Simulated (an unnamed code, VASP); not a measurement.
# RbCl: VASP beside the unnamed code

POSCAR

```
RbCl
3.936
    0.999992507622      0.000000000000      0.000000000000
    0.000000000000      0.999992507622      0.000000000000
    0.000000000000      0.000000000000      0.999992507622
Rb Cl
1 1
Direct
    0.0000000000      0.0000000000      0.0000000000
    0.5000000000      0.5000000000      0.5000000000
```

Contents of INCAR.step1:

```
PREC = Accurate ; ENCUT = 500
EDIFF = 1E-5 ; ISMEAR = -1
SIGMA = 0.02 ; LREAL = False
LASPH = True ; NELM = 100
ALGO = Normal ; ISIF = 2
LWAVE = True ; LCHARG = False
NBANDS = 14 ; GGA = PE
```

Contents of INCAR.step2:

```
PREC = Accurate ; ENCUT = 500
EDIFF = 1E-6 ; ISMEAR = -1
SIGMA = 0.02 ; LREAL = False
LASPH = True ; NELM = 100
ALGO = Normal ; ISIF = 2
LWAVE = False ; LCHARG = False
METAGGA = R2SCAN ; LHFCALC = True
AEXX = 0.25 ; LMIXTAU = True
PRECFOCK = Fast ; HFRCUT = -1
IVDW = 13 ; VDW_S6 = 1.0
VDW_S8 = 0.8992 ; VDW_A1 = 0.4778
VDW_A2 = 5.8779 ; NBANDS = 14
ISTART = 1
```

Contents of KPOINTS:

```
Automatic mesh
0
Gamma
  4 4 4
```

Contents of KPOINTS_OPT:

```
path GXMGRX,MR
8
line-mode
reciprocal
 0.0000000000  0.0000000000  0.0000000000  G
 0.0000000000  0.5000000000  0.0000000000  X

 0.0000000000  0.5000000000  0.0000000000  X
 0.5000000000  0.5000000000  0.0000000000  M

 0.5000000000  0.5000000000  0.0000000000  M
 0.0000000000  0.0000000000  0.0000000000  G

 0.0000000000  0.0000000000  0.0000000000  G
 0.5000000000  0.5000000000  0.5000000000  R

 0.5000000000  0.5000000000  0.5000000000  R
 0.0000000000  0.5000000000  0.0000000000  X

 0.5000000000  0.5000000000  0.0000000000  M
 0.5000000000  0.5000000000  0.5000000000  R
```

Contents of input.yaml:

```yaml
crystal:
  lattice:
    - [3.93597051, 0.0, 0.0]
    - [0.0, 3.93597051, 0.0]
    - [0.0, 0.0, 3.93597051]
  atoms:
    - { symbol: Rb, position: [0.0, 0.0, 0.0] }
    - { symbol: Cl, position: [0.5, 0.5, 0.5] }
hamiltonian:
  xc: r2scan0
  pseudopotentials: { kind: paw }
  dispersion: d4
kpoints:
  mp_grid: { grid: [4, 4, 4] }
  band_path:
    path:
      - [[0.0, 0.0, 0.0], [0.0, 0.5, 0.0], [0.5, 0.5, 0.0], [0.0, 0.0, 0.0], [0.5, 0.5, 0.5], [0.0, 0.5, 0.0]]
      - [[0.5, 0.5, 0.0], [0.5, 0.5, 0.5]]
    npoints: 4
scf:
  occupations: { method: fermi_dirac, width: 0.02 }
  n_extra_bands: 6
output:
  forces: true
  stress: true
  eigenvalues: true
  fatbands: false
```

Measurements of this composition are mostly on another form, of space group No. 225.

Alike in both runs: task band structure; functional r2SCAN0; dispersion D4; k mesh 4 × 4 × 4; occupations fermi-dirac, width 0.02 eV; no spin polarisation.

|  | VASP | unnamed code |
| --- | --- | --- |
| version | VASP 6.6.1 | unnamed code |
| potentials or method | VASP PAW PBE potentials, release 64 (Rb_pv, Cl) | unnamed-code PAW |
| plane-wave cutoff (eV) | 500 | 500 |
| valence electrons in the cell | 14 | 16 |

|  | VASP | unnamed code | unnamed code less VASP |
| --- | --- | --- | --- |
| gap on the k mesh at the Fermi level (eV) | 7.47 | 7.48 | +0.002 |
| least direct gap on the mesh (eV) | 7.58 | 7.57 | -0.002 |
| gap along the band path (eV) | 7.47 | 7.48 | +0.002 |
| pressure (GPa) | -0.2 | -0.5 | -0.35 |
| dispersion energy (meV/atom) | -57.5 | -57.6 | -0.09 |

The two sets of potentials don't hold the same shells in valence.

Caveats: the PAW data sets were made with another functional, which shifts forces and pressure a little (VASP); the PAW data sets come from PBE, with cores solved anew for the run's functional, which leaves a small shift of forces and pressure (unnamed code); the thresholds are loose for stress (unnamed code).

Cost of the runs:

|  | VASP | unnamed code |
| --- | --- | --- |
| wall time | not given | 68 s |
| run on | 1 core | 2 threads |
| processor | Intel Xeon Platinum 8488C (Sapphire Rapids) | Arm Neoverse V1 |
| launch command | `mpirun -np 1 vasp_std > vasp.out` | `dft run input.yaml --threads 2 --pin off --max-ram 5632MiB --backend cpu --events-out ev --progress --plain --runs-dir out` |

Each run was timed once on a shared host, so it is rough. A time includes anything else that the run computed. The unnamed code was a development build.
